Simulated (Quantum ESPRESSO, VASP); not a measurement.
This is a calculation of CsMg3 for Quantum ESPRESSO 7.5. The cell comes from a database or a generator and needn't be the stable form of this composition.

Contents of pw.in:

```
&CONTROL
  calculation = 'scf'
  prefix = 'pwscf'
  outdir = './tmp'
  pseudo_dir = './pseudo'
  tprnfor = .true.
  tstress = .true.
  disk_io = 'nowf'
/
&SYSTEM
  ibrav = 0
  nat = 4
  ntyp = 2
  ecutwfc = 55
  ecutrho = 440
  nbnd = 13
  occupations = 'smearing'
  smearing = 'fd'
  degauss = 0.00367493
/
&ELECTRONS
  conv_thr = 8d-10
  electron_maxstep = 120
  mixing_beta = 0.5
/
ATOMIC_SPECIES
Cs   132.9055 Cs_pbe_v1.uspp.F.UPF
Mg    24.3050 Mg.pbe-n-kjpaw_psl.0.3.0.UPF
CELL_PARAMETERS angstrom
   3.7526040000    0.0000000000    0.0000000000
   0.0000000000    4.9007570000    0.0000000000
   0.0000000000    0.0000000000    8.4345170000
ATOMIC_POSITIONS crystal
Cs     0.5000000000    0.0000000000    0.1375930000
Mg     0.5000000000    0.5000000000    0.7490380000
Mg     0.0000000000    0.5000000000    0.4491800000
Mg     0.0000000000    0.0000000000    0.6641890000
K_POINTS automatic
7 6 3 0 0 0
```

Potentials or basis: SSSP 1.3 efficiency PBE.

The run is started by

```sh
$ OMP_NUM_THREADS=1 pw.x -in pw.in > pw.out
```

**Question.** Set up the same calculation for VASP 6.6.1. Potentials or basis there: PBE PAW files Cs_sv, Mg, 520 eV.

**Answer.** As run (cutoffs and basis follow the program's own potentials, and thresholds, step limits or extra output files can differ):

File INCAR:

```
ALGO = Normal
EDIFF = 1E-7
ENCUT = 520
GGA = PE
ISIF = 2
ISMEAR = -1
LASPH = True
LCHARG = False
LREAL = False
LWAVE = False
NBANDS = 16
NELM = 60
PREC = Accurate
SIGMA = 0.05
```

File KPOINTS:

```
k-points
0
Gamma
  7 6 3
```

POSCAR

```
CsMg3
1.0
    3.7526040000      0.0000000000      0.0000000000
    0.0000000000      4.9007570000      0.0000000000
    0.0000000000      0.0000000000      8.4345170000
Cs Mg
1 3
Direct
    0.5000000000      0.0000000000      0.1375930000
    0.5000000000      0.5000000000      0.7490380000
    0.0000000000      0.5000000000      0.4491800000
    0.0000000000      0.0000000000      0.6641890000
```

Potentials or basis: VASP PAW PBE potentials, release 64 (Cs_sv, Mg).

The run is started by

```bash
$ cat potpaw_PBE.64/Cs_sv/POTCAR potpaw_PBE.64/Mg/POTCAR > POTCAR
$ mpirun -np 1 vasp_std > vasp.out
```

Both were run:

|  | Quantum ESPRESSO | VASP |
| --- | --- | --- |
| Pressure | 0.0 GPa | 0.0 GPa |
| Largest force | 0.074 eV/Å | 0.075 eV/Å |

Pressure is positive in compression.

Wall times: PBE single point in Quantum ESPRESSO, 62 s on one thread of Intel Xeon Platinum 8488C (Sapphire Rapids). Each time covers all that its run computed. The hosts were shared, so the times are rough.
